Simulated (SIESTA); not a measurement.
Ir3Rh2 in SIESTA: convergence with EnergyShift

Input of the first run (EnergyShift 0.05); the others differ in this setting and in those tied to it:

Ir3Rh2.fdf

```
SystemName                      Ir3Rh2
SystemLabel                     Ir3Rh2
NumberOfSpecies                 2
NumberOfAtoms                   5
%block ChemicalSpeciesLabel
  1  77 Ir
  2  45 Rh
%endblock ChemicalSpeciesLabel

LatticeConstant                 1.0 Ang
%block LatticeVectors
     2.7088501708     0.0000000000     0.0000000000
    -1.3544250854     2.3459330630     0.0000000000
     0.0000000000     0.0000000000    23.8359824048
%endblock LatticeVectors
AtomicCoordinatesFormat         Fractional
%block AtomicCoordinatesAndAtomicSpecies
     0.6666666667     0.3333333333     0.3146503413  1  Ir
     0.0000000000     0.0000000000     0.4073251707  2  Rh
     0.3333333333     0.6666666667     0.5000000000  1  Ir
     0.6666666666     0.3333333333     0.5926748293  2  Rh
     0.0000000000     0.0000000000     0.6853496587  1  Ir
%endblock AtomicCoordinatesAndAtomicSpecies

%block kgrid.MonkhorstPack
    8   0   0  0.0
    0   8   0  0.0
    0   0   1  0.0
%endblock kgrid.MonkhorstPack
XC.Functional                   GGA
XC.Authors                      PBE
PAO.BasisSize                   DZP
PAO.EnergyShift                 0.05 Ry
Mesh.Cutoff                     800 Ry
OccupationFunction              FD
ElectronicTemperature           0.05 eV
Slab.DipoleCorrection           vacuum
MaxSCFIterations                120
SCF.MustConverge                false
SCF.Mixer.Method                Pulay
SCF.Mixer.Weight                0.25
SCF.Mixer.History               8
SCF.DM.Tolerance                5.0e-05
SCF.H.Tolerance                 1.0e-03 eV
WriteForces                     true
Charge.Mulliken                 end
%block PAO.Basis
  Ir 5
  n=5 0 2
    2.226 0.000
  n=6 0 2
    4.830 0.000
  n=5 1 2
    2.573 0.000
  n=6 1 1
    4.830
  n=5 2 2
    3.812 0.000
  Rh 5
  n=4 0 2
    2.281 0.000
  n=5 0 2
    5.761 0.000
  n=4 1 2
    2.542 0.000
  n=5 1 1
    5.761
  n=4 2 2
    3.692 0.000
%endblock PAO.Basis
```

Potentials or basis: PseudoDojo 0.4 standard (PBE files), DZP (energy shift 0.05 Ry; two zetas on semicore shells).

The run is started by

```bash
$ siesta Ir3Rh2.fdf > Ir3Rh2.out 2>&1
```

Hardware: 1 thread of Arm Neoverse V1, on a shared host.

```tsv
EnergyShift	energy less the tightest run, at zero smearing (meV/atom)	largest force (eV/Å)	SCF cycles	CPU time (s)	peak memory (GiB)
0.05	4692.58	1.325	19	42	0.28
0.03	2515.72	0.638	21	53	0.31
0.02	1535.54	0.358	18	58	0.33
0.01	667.02	0.248	17	74	0.37
0.005	275.38	0.215	18	100	0.42
0.003	140.85	0.239	19	140	0.46
0.002	78.17	0.232	16	140	0.5
0.001	0.00	0.204	19	220	0.56
```

Not settled before the last step: the energy (to 1 meV/atom), the largest force (to 0.005 eV/Å). The tightest run that finished is the yardstick and may itself not be fully converged.

Caveat, for the tightest run too: the valence orbitals were made in a potential fitted to the semicore shell under them, which widens gaps by tenths of an eV or more; the basis of atomic orbitals isn't converged, which shifts pressures, moduli and gaps. Spin-orbit coupling is left out, which matters for the levels of Ir.
